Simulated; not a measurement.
# Na2Te: the cell at several levels of theory

The task here is to estimate one member of a computed series from the others.

The COD entry's cell or inner coordinates are ideal or old and differ from later refinements, so a difference from it is no clean test against experiment.

The runs shown are made with an electronic-structure code. PAW datasets, plane waves, zero pressure. The values are computed, spin-unpolarised, and not measurements.

## Starting point

Space group Fm-3m (No. 225), cubic; conventional cell a = 7.314 Å, 32.60 Å³ an atom. Na has 4 Te at 3.17 Å; Te has 8 Na at 3.17 Å.

Structure file:

```
CELL_PARAMETERS angstrom
0.00000 3.65700 3.65700
3.65700 0.00000 3.65700
3.65700 3.65700 0.00000
ATOMIC_POSITIONS crystal
Na 0.25000 0.25000 0.25000
Na 0.75000 0.75000 0.75000
Te 0.00000 0.00000 0.00000
```

Set-up of the first run:

Input file input.yaml:

```yaml
crystal:
  lattice:
    - [0.0, 3.657, 3.657]
    - [3.657, 0.0, 3.657]
    - [3.657, 3.657, 0.0]
  atoms:
    - { symbol: Na, position: [0.25, 0.25, 0.25] }
    - { symbol: Na, position: [0.75, 0.75, 0.75] }
    - { symbol: Te, position: [0.0, 0.0, 0.0] }
kpoints:
  mp_grid: { grid: [6, 6, 6] }
hamiltonian:
  xc: pbe
scf:
  occupations: { method: fermi_dirac, width: 0.02 }
relax:
  f_tol: 0.005
  cell: {}
```

Launch:

```sh
dft run input.yaml --threads 2 --pin off --max-ram 2211MiB --backend cpu --events-out ev --progress --plain --runs-dir out
```

Steps of the session up to this table: Relaxation with PBE; Relaxing with r2SCAN; Relaxation with PBEsol; Relaxing with LDA; HSE06: cell and atoms.

One table of the session follows, with a row left open; its other results are not shown here.

```
 level  a (Å)  volume (Å³/atom)
   PBE      ?                 ?
r2SCAN  7.278            32.128
PBEsol  7.245            31.685
   LDA  7.112            29.975
 HSE06  7.285            32.216
```

Estimate the missing values for PBE.

The run gave: a (Å): 7.332; volume (Å³/atom): 32.842. In the column «a (Å)» it is the highest.

From the start to the first minimum the volume moved by +0.7 %. The volume runs from LDA (least) to PBE (most), a spread of 9.6 %, or 3.1 % in length if all axes shared it alike. The meshes differ: PBE 6×6×6, r2SCAN 6×6×6, PBEsol 6×6×6, LDA 6×6×6, HSE06 4×4×4.

Wall times with 3 atoms in the input: PBE relaxation, 3.1 s; LDA relaxation, 4.4 s; PBEsol relaxation, 5.2 s; r2SCAN relaxation, 9.7 s; HSE06 relaxation, 57 s. They ran on 2 threads of Intel Xeon Platinum 8488C (Sapphire Rapids). The times give a sense of scale, and aren't a controlled comparison. The hosts were shared, so the times are rough. The program was a development build.
